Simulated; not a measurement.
KFeF3:

```
Fe K F
1.0
     4.11980    0.00000    0.00000
     0.00000    4.11980    0.00000
     0.00000    0.00000    4.11980
Fe K F
1 1 3
Cartesian
  0.0000 0.0000 0.0000
  2.0599 2.0599 2.0599
  0.0000 0.0000 2.0599
  0.0000 2.0599 0.0000
  2.0599 0.0000 0.0000
```

- Program: an electronic-structure code
- Task: relaxation of cell and atoms
- Functional: RPBE
- Potentials or basis: built-in PAW
- Cutoff: 420 eV (not typed: the program's choice for these potentials)
- k mesh: 5 × 5 × 5
- Occupations: fermi-dirac, width 0.05 eV
- Spin: collinear spin, ferromagnetic start
- Starting moments: [3.0, 0.0, 0.0, 0.0, 0.0] μB

At the start: volume 13.98 Å³/atom.

Task: Where does the relaxation end?

Result: It ends after 8 steps and the volume is 15.29 Å³/atom (+9.3 %); space group Pm-3m (No. 221, to 0.05 Å); moment 4.00 μB per cell.

Step by step:
```
step  energy change (eV)  largest force (eV/Å)  volume (Å³)
   1              0.0000                0.0000        69.92
   2             -0.0829                0.0000        73.52
   3             -0.0913                0.0000        75.47
   4             -0.0909                0.0000        75.63
   5             -0.1166                0.0000        75.63
   6             -0.1164                0.0000        76.33
   7             -0.1160                0.0000        76.46
   8             -0.1189                0.0000        76.46
```

Final structure:
```cif
data_structure
_symmetry_space_group_name_H-M 'P 1'
_symmetry_Int_Tables_number 1
_cell_length_a 4.2444
_cell_length_b 4.2444
_cell_length_c 4.2444
_cell_angle_alpha 90.000
_cell_angle_beta 90.000
_cell_angle_gamma 90.000
_cell_volume 76.46
loop_
_atom_site_label
_atom_site_type_symbol
_atom_site_fract_x
_atom_site_fract_y
_atom_site_fract_z
_atom_site_occupancy
Fe1 Fe 0.00000 0.00000 0.00000 1
K1 K 0.50000 0.50000 0.50000 1
F1 F 0.00000 0.00000 0.50000 1
F2 F 0.00000 0.50000 0.00000 1
F3 F 0.50000 0.00000 0.00000 1
```

Caveat: the plane-wave basis is chosen anew once the cell has moved, so the energies of steps on either side of that aren't comparable; the pressure holds a Pulay correction of +0.4 GPa for the finite cutoff; a cell with one magnetic atom can't hold antiferromagnetic order, which such compounds often take; the PAW data sets come from PBE, with cores solved anew for the run's functional, which leaves a small shift of forces and pressure.

Time and hardware: the RPBE cell relaxation behind this (5 atoms in its input) took 17 s on 2 threads of Arm Neoverse V2, with a peak memory of 0.36 GiB. The command was `dft run input.yaml --threads 2 --pin off --max-ram 5632MiB --backend cpu --events-out ev --progress --plain --runs-dir out`. The host was shared, and the program was a development build.
